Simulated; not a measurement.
# Zn2SeS: the cost of one run

Method: DFT PBEsol, scalar-relativistic, plane waves, PAW.

**1. The starting structure**

Symmetry: R3m, No. 160, trigonal system. The conventional cell has a = 3.907 Å, b = 3.907 Å, c = 19.151 Å, α = 90.00°, β = 90.00°, γ = 120.00°. Zn (site symmetry 3m) is surrounded by 1 S at 2.33 Å and 3 Se at 2.42 Å. Around Zn (site symmetry 3m) lie 3 S at 2.37 Å and 1 Se at 2.45 Å. Around Se (site symmetry 3m) lie 4 Zn at 2.42 to 2.45 Å. S (site symmetry 3m) has 4 Zn at 2.33 to 2.37 Å as nearest neighbours.

Coordinates:

```cif
data_structure
_symmetry_space_group_name_H-M 'P 1'
_symmetry_Int_Tables_number 1
_cell_length_a 6.7706
_cell_length_b 6.7706
_cell_length_c 6.7706
_cell_angle_alpha 33.544
_cell_angle_beta 33.544
_cell_angle_gamma 33.544
_cell_volume 84.41
loop_
_atom_site_label
_atom_site_type_symbol
_atom_site_fract_x
_atom_site_fract_y
_atom_site_fract_z
_atom_site_occupancy
Zn1 Zn 0.00374 0.00374 0.00374 1
Zn2 Zn 0.49638 0.49638 0.49638 1
Se1 Se 0.62453 0.62453 0.62453 1
S1 S 0.12535 0.12535 0.12535 1
```

The structure comes from the Materials Project (structure only).

**2. A change within a subgroup**

Against the listed cell: strain xx, yy, zz, yz, xz, xy = -0.4, +1.9, +3.0, -0.2, -0.4, -2.0 %; atoms moved by 0.25 Å root mean square, at most 0.36 Å.

Contents of input.yaml:

```yaml
crystal:
  lattice:
    - [1.9000339106, 1.0969832626, 6.5676573856]
    - [-1.992265186, 1.175133248, 6.5820760579]
    - [0.0215642349, -2.3129080544, 6.5820746282]
  atoms:
    - { symbol: Zn, position: [-0.033286929, 0.0333492353, 0.0333492353] }
    - { symbol: Zn, position: [0.480311523, 0.4906185244, 0.4906185244] }
    - { symbol: Se, position: [0.7241566639, 0.5904964092, 0.5904964092] }
    - { symbol: S, position: [0.0788177421, 0.1355348311, 0.1355348311] }
basis:
  ecutwfc: 420
kpoints:
  mp_grid: { grid: [9, 9, 9] }
hamiltonian:
  xc: pbesol
scf:
  occupations: { method: gaussian, width: 0.02 }
output:
  forces: true
  stress: true
  eigenvalues: true
  populations: true
```

Command:

```
$ dft run input.yaml --threads 1 --pin off --max-ram 1331MiB --backend cpu --events-out ev --progress --plain --runs-dir out
```

Q: Estimate wall time and peak memory on 1 thread of an x86-64 CPU, shared host.

About 31 s, with a peak of 0.73 GiB.
